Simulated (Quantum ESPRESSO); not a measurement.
# GaAs (F-43m) in Quantum ESPRESSO: notebook, part 2 of 3

Quantum ESPRESSO 7.5.

### 3 Band structure, PBEsol

pw.in reads:

```
&CONTROL
  calculation = 'scf'
  prefix = 'pwscf'
  outdir = './tmp'
  pseudo_dir = './pseudo'
  tprnfor = .true.
  tstress = .true.
  disk_io = 'low'
/
&SYSTEM
  ibrav = 0
  A = 3.99776961
  nat = 2
  ntyp = 2
  ecutwfc = 84
  nbnd = 21
  occupations = 'smearing'
  smearing = 'fd'
  degauss = 0.00367493
/
&ELECTRONS
  conv_thr = 4d-10
  electron_maxstep = 120
  mixing_beta = 0.5
/
ATOMIC_SPECIES
As    74.9216 As.upf
Ga    69.7230 Ga.upf
CELL_PARAMETERS alat
   0.0000000000    0.7071067810    0.7071067810
   0.7071067810    0.0000000000    0.7071067810
   0.7071067810    0.7071067810    0.0000000000
ATOMIC_POSITIONS alat
As     1.0606601715    1.0606601715    1.0606601715
Ga     0.0000000000    0.0000000000    0.0000000000
K_POINTS automatic
8 8 8 0 0 0
```

bands.in reads:

```
&CONTROL
  calculation = 'bands'
  prefix = 'pwscf'
  outdir = './tmp'
  pseudo_dir = './pseudo'
  disk_io = 'low'
  verbosity = 'high'
/
&SYSTEM
  ibrav = 0
  A = 3.99776961
  nat = 2
  ntyp = 2
  ecutwfc = 84
  nbnd = 21
  occupations = 'smearing'
  smearing = 'fd'
  degauss = 0.00367493
/
&ELECTRONS
  conv_thr = 1d-08
  electron_maxstep = 120
  mixing_beta = 0.5
  diago_full_acc = .true.
/
ATOMIC_SPECIES
As    74.9216 As.upf
Ga    69.7230 Ga.upf
CELL_PARAMETERS alat
   0.0000000000    0.7071067810    0.7071067810
   0.7071067810    0.0000000000    0.7071067810
   0.7071067810    0.7071067810    0.0000000000
ATOMIC_POSITIONS alat
As     1.0606601715    1.0606601715    1.0606601715
Ga     0.0000000000    0.0000000000    0.0000000000
K_POINTS crystal
60
 0.0000000000  0.0000000000  0.0000000000 1
 0.0625000000  0.0000000000  0.0625000000 1
 0.1250000000  0.0000000000  0.1250000000 1
 0.1875000000  0.0000000000  0.1875000000 1
 0.2500000000  0.0000000000  0.2500000000 1
 0.3125000000  0.0000000000  0.3125000000 1
 0.3750000000  0.0000000000  0.3750000000 1
 0.4375000000  0.0000000000  0.4375000000 1
 0.5000000000  0.0000000000  0.5000000000 1
 0.5000000000  0.0625000000  0.5625000000 1
 0.5000000000  0.1250000000  0.6250000000 1
 0.5000000000  0.1875000000  0.6875000000 1
 0.5000000000  0.2500000000  0.7500000000 1
 0.4375000000  0.3125000000  0.7500000000 1
 0.3750000000  0.3750000000  0.7500000000 1
 0.3375000000  0.3375000000  0.6750000000 1
 0.3000000000  0.3000000000  0.6000000000 1
 0.2625000000  0.2625000000  0.5250000000 1
 0.2250000000  0.2250000000  0.4500000000 1
 0.1875000000  0.1875000000  0.3750000000 1
 0.1500000000  0.1500000000  0.3000000000 1
 0.1125000000  0.1125000000  0.2250000000 1
 0.0750000000  0.0750000000  0.1500000000 1
 0.0375000000  0.0375000000  0.0750000000 1
 0.0000000000  0.0000000000  0.0000000000 1
 0.0625000000  0.0625000000  0.0625000000 1
 0.1250000000  0.1250000000  0.1250000000 1
 0.1875000000  0.1875000000  0.1875000000 1
 0.2500000000  0.2500000000  0.2500000000 1
 0.3125000000  0.3125000000  0.3125000000 1
 0.3750000000  0.3750000000  0.3750000000 1
 0.4375000000  0.4375000000  0.4375000000 1
 0.5000000000  0.5000000000  0.5000000000 1
 0.5250000000  0.4500000000  0.5250000000 1
 0.5500000000  0.4000000000  0.5500000000 1
 0.5750000000  0.3500000000  0.5750000000 1
 0.6000000000  0.3000000000  0.6000000000 1
 0.6250000000  0.2500000000  0.6250000000 1
 0.5833333333  0.2500000000  0.6666666667 1
 0.5416666667  0.2500000000  0.7083333333 1
 0.5000000000  0.2500000000  0.7500000000 1
 0.5000000000  0.2857142857  0.7142857143 1
 0.5000000000  0.3214285714  0.6785714286 1
 0.5000000000  0.3571428571  0.6428571429 1
 0.5000000000  0.3928571429  0.6071428571 1
 0.5000000000  0.4285714286  0.5714285714 1
 0.5000000000  0.4642857143  0.5357142857 1
 0.5000000000  0.5000000000  0.5000000000 1
 0.4821428571  0.4821428571  0.5357142857 1
 0.4642857143  0.4642857143  0.5714285714 1
 0.4464285714  0.4464285714  0.6071428571 1
 0.4285714286  0.4285714286  0.6428571429 1
 0.4107142857  0.4107142857  0.6785714286 1
 0.3928571429  0.3928571429  0.7142857143 1
 0.3750000000  0.3750000000  0.7500000000 1
 0.6250000000  0.2500000000  0.6250000000 1
 0.5937500000  0.1875000000  0.5937500000 1
 0.5625000000  0.1250000000  0.5625000000 1
 0.5312500000  0.0625000000  0.5312500000 1
 0.5000000000  0.0000000000  0.5000000000 1
```

Potentials or basis: PseudoDojo 0.4.1 SR PBEsol standard.

Command:

```sh
> OMP_NUM_THREADS=1 pw.x -in pw.in > pw.out
> OMP_NUM_THREADS=1 pw.x -in bands.in > bands.out
```

pw.out:

```text
This program is part of the open-source Quantum ESPRESSO suite
     for quantum simulation of materials; please cite
[... 9 lines left out ...]
     --------------------
     sticks:   dense  smooth     PW     G-vecs:    dense   smooth      PW
     Sum        1333    1333    379                31775    31775    5029

     Using Slab Decomposition

     bravais-lattice index     =            0
     lattice parameter (alat)  =       7.5547  a.u.
     unit-cell volume          =     304.8842 (a.u.)^3
     number of atoms/cell      =            2
     number of atomic types    =            2
     number of electrons       =        28.00
     number of Kohn-Sham states=           21
     kinetic-energy cutoff     =      84.0000  Ry
     charge density cutoff     =     336.0000  Ry
     scf convergence threshold =      4.0E-10
     mixing beta               =       0.5000
     number of iterations used =            8  plain     mixing
     Exchange-correlation= PBESOL
                           (   1   4  10   8   0   0   0)

     celldm(1)=   7.554690  celldm(2)=   0.000000  celldm(3)=   0.000000
     celldm(4)=   0.000000  celldm(5)=   0.000000  celldm(6)=   0.000000

     crystal axes: (cart. coord. in units of alat)
               a(1) = (   0.000000   0.707107   0.707107 )
               a(2) = (   0.707107   0.000000   0.707107 )
               a(3) = (   0.707107   0.707107   0.000000 )

     reciprocal axes: (cart. coord. in units 2 pi/alat)
               b(1) = ( -0.707107  0.707107  0.707107 )
               b(2) = (  0.707107 -0.707107  0.707107 )
               b(3) = (  0.707107  0.707107 -0.707107 )

     PseudoPot. # 1 for As read from file:
     As.upf
     Pseudo is Norm-conserving + core correction, Zval = 15.0
     Generated using ONCVPSP code by D. R. Hamann
     Using radial grid of 1342 points,  6 beta functions with:
                l(1) =   0
                l(2) =   0
                l(3) =   1
                l(4) =   1
                l(5) =   2
                l(6) =   2

     PseudoPot. # 2 for Ga read from file:
     Ga.upf
     Pseudo is Norm-conserving + core correction, Zval = 13.0
     Generated using ONCVPSP code by D. R. Hamann
     Using radial grid of 1902 points,  6 beta functions with:
                l(1) =   0
                l(2) =   0
                l(3) =   1
                l(4) =   1
                l(5) =   2
                l(6) =   2

     atomic species   valence    mass     pseudopotential
     As               15.00    74.92160     As( 1.00)
     Ga               13.00    69.72300     Ga( 1.00)

     24 Sym. Ops. (no inversion) found

   Cartesian axes

     site n.     atom                  positions (alat units)
         1        As     tau(   1) = (   1.0606602   1.0606602   1.0606602  )
         2        Ga     tau(   2) = (   0.0000000   0.0000000   0.0000000  )

     number of k points=    29  Fermi-Dirac smearing, width (Ry)=  0.0037
                       cart. coord. in units 2pi/alat
        k(    1) = (   0.0000000   0.0000000   0.0000000), wk =   0.0039062
        k(    2) = (   0.0883883   0.0883883  -0.0883883), wk =   0.0312500
        k(    3) = (   0.1767767   0.1767767  -0.1767767), wk =   0.0312500
        k(    4) = (   0.2651650   0.2651650  -0.2651650), wk =   0.0312500
        k(    5) = (  -0.3535534  -0.3535534   0.3535534), wk =   0.0156250
        k(    6) = (   0.1767767   0.0000000   0.0000000), wk =   0.0234375
[... 21 lines left out ...]
        k(   28) = (  -0.7071068   0.1767767   0.0000000), wk =   0.0468750
        k(   29) = (  -0.7071068   0.3535534   0.0000000), wk =   0.0234375

     Dense  grid:    31775 G-vectors     FFT dimensions: (  45,  45,  45)

     Initial potential from superposition of free atoms

     starting charge      27.9973, renormalised to      28.0000
     Starting wfcs are   18 randomized atomic wfcs +    3 random wfcs

     Self-consistent Calculation

     iteration #  1     ecut=    84.00 Ry     beta= 0.50
     Davidson diagonalization with overlap
     ethr =  1.00E-02,  avg # of iterations =  5.4

     Threshold (ethr) on eigenvalues was too large:
     Diagonalizing with lowered threshold

     Davidson diagonalization with overlap
     ethr =  1.61E-04,  avg # of iterations =  3.0

     total energy              =    -364.60956933 Ry
     estimated scf accuracy    <       0.04536045 Ry

     iteration #  2     ecut=    84.00 Ry     beta= 0.50
     Davidson diagonalization with overlap
     ethr =  1.62E-04,  avg # of iterations =  2.0
[... 36 lines left out ...]
     total energy              =    -364.61475518 Ry
     estimated scf accuracy    <          2.1E-09 Ry

     iteration #  8     ecut=    84.00 Ry     beta= 0.50
     Davidson diagonalization with overlap
     ethr =  7.38E-12,  avg # of iterations =  2.2

     End of self-consistent calculation

          k = 0.0000 0.0000 0.0000 (  3839 PWs)   bands (ev):

   -26.5546 -26.5546 -26.5546 -26.5447 -26.5447  -6.1379  -6.1379  -6.1379
    -6.0592  -6.0592  -4.0858   8.6667   8.6667   8.6667   9.1080  12.3746
    12.3746  12.3746  16.0775  18.8198  18.8199

          k = 0.0884 0.0884-0.0884 (  3927 PWs)   bands (ev):

   -26.5546 -26.5545 -26.5545 -26.5447 -26.5447  -6.1517  -6.1344  -6.1344
    -6.0594  -6.0594  -3.9028   6.6775   8.4293   8.4293  10.2056  12.7236
    12.7236  12.8095  17.0397  17.9159  17.9159
[... 157 lines left out ...]
          k =-0.7071 0.3536 0.0000 (  3972 PWs)   bands (ev):

   -26.5543 -26.5539 -26.5528 -26.5448 -26.5441  -6.2377  -6.1064  -6.0936
    -6.0700  -6.0556  -1.5184   2.0193   5.1005   5.2924  13.2638  13.3012
    14.0204  14.6265  19.6645  20.9112  21.8878

     the Fermi energy is     8.9167 ev

!    total energy              =    -364.61475518 Ry
     estimated scf accuracy    <          3.3E-10 Ry
     smearing contrib. (-TS)   =      -0.00000341 Ry
     internal energy E=F+TS    =    -364.61475178 Ry

     The total energy is F=E-TS. E is the sum of the following terms:
     one-electron contribution =    -192.38279521 Ry
     hartree contribution      =     114.58889950 Ry
     xc contribution           =     -88.46802229 Ry
     ewald contribution        =    -198.35283377 Ry

     convergence has been achieved in   8 iterations

     Forces acting on atoms (cartesian axes, Ry/au):

     atom    1 type  1   force =     0.00000000    0.00000000    0.00000000
     atom    2 type  2   force =    -0.00000000   -0.00000000   -0.00000000

     Total force =     0.000000     Total SCF correction =     0.000000

     Computing stress (Cartesian axis) and pressure

          total   stress  (Ry/bohr**3)                   (kbar)     P=        2.53
   0.00001719   0.00000000   0.00000000            2.53        0.00        0.00
   0.00000000   0.00001719   0.00000000            0.00        2.53        0.00
   0.00000000   0.00000000   0.00001719            0.00        0.00        2.53

=------------------------------------------------------------------------------=
   JOB DONE.
=------------------------------------------------------------------------------=
```

Wall time 1.7 min (1 thread of AMD EPYC 7R43 (Zen 3), shared host); peak memory 0.11 GiB.

What came out:

| Property | Result |
| --- | --- |
| Free energy | -4960.8365 eV |
| Pressure | 0.3 GPa |
| Band gap on the k mesh | 0.44 eV, direct |
| Band gap along the path | 0.44 eV, direct |

Levels at the corners of the path, in eV from the valence-band top:
| point | band 12 | band 13 | band 14 | band 15 | band 16 | band 17 |
| --- | --- | --- | --- | --- | --- | --- |
| Γ | 0.00 | 0.00 | 0.00 | 0.44 | 3.71 | 3.71 |
| X | -6.84 | -2.69 | -2.69 | 1.36 | 1.58 | 10.13 |
| W | -6.65 | -3.57 | -3.37 | 4.60 | 4.63 | 5.35 |
| K | -6.65 | -3.89 | -2.27 | 1.88 | 4.58 | 7.89 |
| Γ | 0.00 | 0.00 | 0.00 | 0.44 | 3.71 | 3.71 |
| L | -6.67 | -1.14 | -1.14 | 0.93 | 4.60 | 4.60 |
| U | -6.65 | -3.89 | -2.27 | 1.88 | 4.58 | 7.89 |
| W | -6.65 | -3.57 | -3.37 | 4.60 | 4.63 | 5.35 |
| L | -6.67 | -1.14 | -1.14 | 0.93 | 4.60 | 4.60 |
| K | -6.65 | -3.89 | -2.27 | 1.88 | 4.58 | 7.89 |
| U | -6.65 | -3.89 | -2.27 | 1.88 | 4.58 | 7.89 |
| X | -6.84 | -2.69 | -2.69 | 1.36 | 1.58 | 10.13 |

### 4 Single point, r2SCAN, 21.23 Å³/atom

pw.in reads:

```
&CONTROL
  calculation = 'scf'
  prefix = 'pwscf'
  outdir = './tmp'
  pseudo_dir = './pseudo'
  tprnfor = .true.
  tstress = .true.
  disk_io = 'nowf'
/
&SYSTEM
  ibrav = 0
  nat = 2
  ntyp = 2
  ecutwfc = 88
  nbnd = 15
  input_dft = 'r2scan'
  occupations = 'smearing'
  smearing = 'fd'
  degauss = 0.00367493
  nosym = .true.
  nr1 = 48
  nr2 = 48
  nr3 = 48
/
&ELECTRONS
  conv_thr = 1d-08
  electron_maxstep = 120
  mixing_beta = 0.5
/
ATOMIC_SPECIES
As    74.9216 As_ONCV_PBE-1.2.upf
Ga    69.7230 Ga_ONCV_PBE-1.2.upf
CELL_PARAMETERS angstrom
   0.0000000000    2.7691429914    2.7691429914
   2.7691429914    0.0000000000    2.7691429914
   2.7691429914    2.7691429914    0.0000000000
ATOMIC_POSITIONS crystal
As     0.7500000000    0.7500000000    0.7500000000
Ga     0.0000000000    0.0000000000    0.0000000000
K_POINTS automatic
6 6 6 0 0 0
```

Potentials or basis: SG15 PBE 1.2.

Command:

```sh
> OMP_NUM_THREADS=1 mpirun -n 2 pw.x -nk 2 -in pw.in > pw.out
```

pw.out:

```text
This program is part of the open-source Quantum ESPRESSO suite
     for quantum simulation of materials; please cite
         "P. Giannozzi et al., J. Phys.:Condens. Matter 21 395502 (2009);
         "P. Giannozzi et al., J. Phys.:Condens. Matter 29 465901 (2017);
         "P. Giannozzi et al., J. Chem. Phys. 152 154105 (2020);
     in publications or presentations arising from this work. More details at

     IMPORTANT: XC functional enforced from input :
     Exchange-correlation= R2SCAN
                           (   0   0   0   0   0 497 498)
     Any further DFT definition will be discarded
     Please, verify this is what you really want

     K-points division:     npool     =       2
     Subspace diagonalization in iterative solution of the eigenvalue problem:
     a serial algorithm will be used

     G-vector sticks info
     --------------------
     sticks:   dense  smooth     PW     G-vecs:    dense   smooth      PW
     Sum        1333    1333    385                31951    31951    5065

     Using Slab Decomposition

     bravais-lattice index     =            0
     lattice parameter (alat)  =       7.4005  a.u.
     unit-cell volume          =     286.5911 (a.u.)^3
     number of atoms/cell      =            2
     number of atomic types    =            2
     number of electrons       =        18.00
     number of Kohn-Sham states=           15
     kinetic-energy cutoff     =      88.0000  Ry
     charge density cutoff     =     352.0000  Ry
     scf convergence threshold =      1.0E-08
     mixing beta               =       0.5000
     number of iterations used =            8  plain     mixing
     Exchange-correlation= R2SCAN
                           (   0   0   0   0   0 497 498)

     celldm(1)=   7.400469  celldm(2)=   0.000000  celldm(3)=   0.000000
     celldm(4)=   0.000000  celldm(5)=   0.000000  celldm(6)=   0.000000

     crystal axes: (cart. coord. in units of alat)
               a(1) = (   0.000000   0.707107   0.707107 )
               a(2) = (   0.707107   0.000000   0.707107 )
               a(3) = (   0.707107   0.707107   0.000000 )

     reciprocal axes: (cart. coord. in units 2 pi/alat)
               b(1) = ( -0.707107  0.707107  0.707107 )
               b(2) = (  0.707107 -0.707107  0.707107 )
               b(3) = (  0.707107  0.707107 -0.707107 )

     PseudoPot. # 1 for As read from file:
     As_ONCV_PBE-1.2.upf
     Pseudo is Norm-conserving, Zval =  5.0
     Generated using ONCVPSP code by D. R. Hamann
     Using radial grid of  602 points,  6 beta functions with:
                l(1) =   0
                l(2) =   0
                l(3) =   1
                l(4) =   1
                l(5) =   2
                l(6) =   2

     PseudoPot. # 2 for Ga read from file:
     Ga_ONCV_PBE-1.2.upf
     Pseudo is Norm-conserving, Zval = 13.0
     Generated using ONCVPSP code by D. R. Hamann
     Using radial grid of  602 points,  6 beta functions with:
                l(1) =   0
                l(2) =   0
                l(3) =   1
                l(4) =   1
                l(5) =   2
                l(6) =   2

     atomic species   valence    mass     pseudopotential
     As                5.00    74.92160     As( 1.00)
     Ga               13.00    69.72300     Ga( 1.00)

     No symmetry found

   Cartesian axes

     site n.     atom                  positions (alat units)
         1        As     tau(   1) = (   1.0606602   1.0606602   1.0606602  )
         2        Ga     tau(   2) = (   0.0000000   0.0000000   0.0000000  )

     number of k points=   112  Fermi-Dirac smearing, width (Ry)=  0.0037

     Number of k-points >= 100: set verbosity='high' to print them.

     Dense  grid:    31951 G-vectors     FFT dimensions: (  48,  48,  48)

     WARNING: libxc functional with ID  497 depends
      on external parameters: check the user_guide of
      QE if you need to modify them or to check their
      default values.

     WARNING: libxc functional with ID  498 depends
      on external parameters: check the user_guide of
      QE if you need to modify them or to check their
      default values.

     Initial potential from superposition of free atoms

     starting charge      17.8922, renormalised to      18.0000
     Starting wfcs are random

     Self-consistent Calculation

     iteration #  1     ecut=    88.00 Ry     beta= 0.50
     Davidson diagonalization with overlap
     ethr =  1.00E-02,  avg # of iterations = 11.2

     total energy              =    -142.66930889 Ry
     estimated scf accuracy    <     169.85159937 Ry

     iteration #  2     ecut=    88.00 Ry     beta= 0.50
     Davidson diagonalization with overlap
     ethr =  1.00E-02,  avg # of iterations =  1.0

     negative rho (up,down):  6.532E-07 0.000E+00

     total energy              =    -142.82681812 Ry
     estimated scf accuracy    <      58.16321112 Ry

     iteration #  3     ecut=    88.00 Ry     beta= 0.50
     Davidson diagonalization with overlap
     ethr =  1.00E-02,  avg # of iterations =  1.0

     total energy              =    -142.83816567 Ry
     estimated scf accuracy    <       1.94890301 Ry
[... 47 lines left out ...]
     total energy              =    -142.83915020 Ry
     estimated scf accuracy    <       0.00000008 Ry

     iteration # 11     ecut=    88.00 Ry     beta= 0.50
     Davidson diagonalization with overlap
     ethr =  2.54E-10,  avg # of iterations =  1.0

     End of self-consistent calculation

     Number of k-points >= 100: set verbosity='high' to print the bands.

     the Fermi energy is     8.4199 ev

!    total energy              =    -142.83915020 Ry
     estimated scf accuracy    <          2.4E-10 Ry
     smearing contrib. (-TS)   =      -0.00000002 Ry
     internal energy E=F+TS    =    -142.83915017 Ry

     The total energy is F=E-TS. E is the sum of the following terms:
     one-electron contribution =     -79.46083154 Ry
     hartree contribution      =      51.66696259 Ry
     xc contribution           =     -20.09689997 Ry
     ewald contribution        =     -94.94838126 Ry

     convergence has been achieved in  11 iterations

     Forces acting on atoms (cartesian axes, Ry/au):

     atom    1 type  1   force =    -0.00000012   -0.00000000    0.00000001
     atom    2 type  2   force =     0.00000012    0.00000000   -0.00000001

     Total force =     0.000000     Total SCF correction =     0.000001
     SCF correction compared to forces is large: reduce conv_thr to get better values

     Computing stress (Cartesian axis) and pressure

          total   stress  (Ry/bohr**3)                   (kbar)     P=       56.16
   0.00038180  -0.00000000  -0.00000000           56.16       -0.00       -0.00
  -0.00000000   0.00038180   0.00000000           -0.00       56.16        0.00
  -0.00000000   0.00000000   0.00038180           -0.00        0.00       56.17

=------------------------------------------------------------------------------=
   JOB DONE.
=------------------------------------------------------------------------------=
```

It took 3 min on 2 MPI ranks of Intel Xeon Platinum 8488C (Sapphire Rapids), shared host; peak memory 0.3 GiB.

Results:

* Free energy: -1943.4256 eV
* Pressure: 5.6 GPa
* Band gap on the k mesh: 1.10 eV, direct

Caveat: the potentials were made for another functional, which shifts forces and pressure.

### 5 Single point, r2SCAN, 21.69 Å³/atom

pw.in: that of step 4 with these lines changed.

```diff
@@ -33,5 +33,5 @@
 CELL_PARAMETERS angstrom
-   0.0000000000    2.7691429914    2.7691429914
-   2.7691429914    0.0000000000    2.7691429914
-   2.7691429914    2.7691429914    0.0000000000
+   0.0000000000    2.7886446409    2.7886446409
+   2.7886446409    0.0000000000    2.7886446409
+   2.7886446409    2.7886446409    0.0000000000
 ATOMIC_POSITIONS crystal
```

Command:

```sh
> OMP_NUM_THREADS=1 mpirun -n 2 pw.x -nk 2 -in pw.in > pw.out
```

Run time: 3 min. Hardware: 2 MPI ranks of Intel Xeon Platinum 8488C (Sapphire Rapids), shared host; peak memory 0.3 GiB.

It converged, with:

| Property | Result |
| --- | --- |
| Free energy | -1943.4517 eV |
| Pressure | 3.6 GPa |
| Band gap on the k mesh | 0.93 eV, direct |

Caveat: the potentials were made for another functional, which shifts forces and pressure.

(Part 2 of 3 ends here.)
